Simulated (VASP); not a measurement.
Crystal: CuTe.

```xyz
4
Lattice="3.1550 0.0000 0.0000 0.0000 4.0920 0.0000 0.0000 0.0000 6.9560" Properties=species:S:1:pos:R:3 pbc="T T T"
Cu    0.0000    2.0460    3.1490
Cu    1.5775    0.0000    3.8070
Te    0.0000    0.0000    1.5394
Te    1.5775    2.0460    5.4166
```

* Program: VASP 6.6.1
* Task: relaxation of cell and atoms
* Functional: rev-vdW-DF2
* Potentials or basis: VASP PAW PBE potentials, release 64 (Cu, Te)
* Cutoff: 600 eV
* k mesh: 12 × 10 × 6
* Occupations: methfessel-paxton, width 0.1 eV
* Spin: no spin polarisation

At the start: pressure 0.0 GPa; volume 22.45 Å³/atom.

Where does the relaxation end?

Over 19 steps the energy falls by 3.9 meV/atom and the volume is 22.71 Å³/atom (+1.1 %); space group Pmmn (No. 59, to 0.05 Å).

The path:
| step | energy change (eV) | largest force (eV/Å) | pressure (GPa) | volume (Å³) |
| --- | --- | --- | --- | --- |
| 1 | 0.0000 | 0.0808 | 0.02 | 89.80 |
| 2 | -0.0060 | 0.0995 | -0.07 | 89.84 |
| 3 | -0.0091 | 0.1286 | -0.11 | 89.88 |
| 4 | -0.0113 | 0.0969 | 0.11 | 89.65 |
| 5 | -0.0125 | 0.0591 | 0.41 | 89.38 |
| 6 | -0.0139 | 0.0489 | 0.07 | 89.88 |
| 7 | -0.0140 | 0.0802 | -0.16 | 90.20 |
| 8 | -0.0140 | 0.0708 | -0.10 | 90.11 |
| 9 | -0.0146 | 0.0520 | -0.07 | 90.23 |
| 10 | -0.0150 | 0.0248 | 0.00 | 90.41 |
| 11 | -0.0153 | 0.0101 | 0.07 | 90.42 |
| 12 | -0.0154 | 0.0050 | 0.10 | 90.42 |
| 13 | -0.0153 | 0.0046 | 0.13 | 90.43 |
| 14 | -0.0154 | 0.0027 | 0.12 | 90.43 |
| 15 | -0.0154 | 0.0257 | -0.13 | 90.75 |
| 16 | -0.0154 | 0.0125 | 0.03 | 90.57 |
| 17 | -0.0154 | 0.0157 | 0.00 | 90.61 |
| 18 | -0.0155 | 0.0129 | 0.01 | 90.66 |
| 19 | -0.0155 | 0.0056 | 0.02 | 90.83 |

Final structure:
```yaml
crystal:
  lattice:
    - [3.20663, 0.00000, 0.00000]
    - [0.00000, 4.00271, 0.00000]
    - [0.00000, 0.00000, 7.07631]
  atoms:
    - { symbol: Cu, position: [0.00000, 0.50000, 0.46057] }
    - { symbol: Cu, position: [0.50000, 0.00000, 0.53943] }
    - { symbol: Te, position: [0.00000, 0.00000, 0.22438] }
    - { symbol: Te, position: [0.50000, 0.50000, 0.77562] }
```

Caveat: the PAW data sets were made with another functional, which shifts forces and pressure a little.

The rev-vdW-DF2 cell relaxation behind this (4 atoms in its input) needed 27 min of wall time on 2 MPI ranks of AMD EPYC 9R45 (Zen 5). Launch command: `mpirun -np 2 vasp_std > vasp.out`. The host was shared with other jobs, which can slow a run.
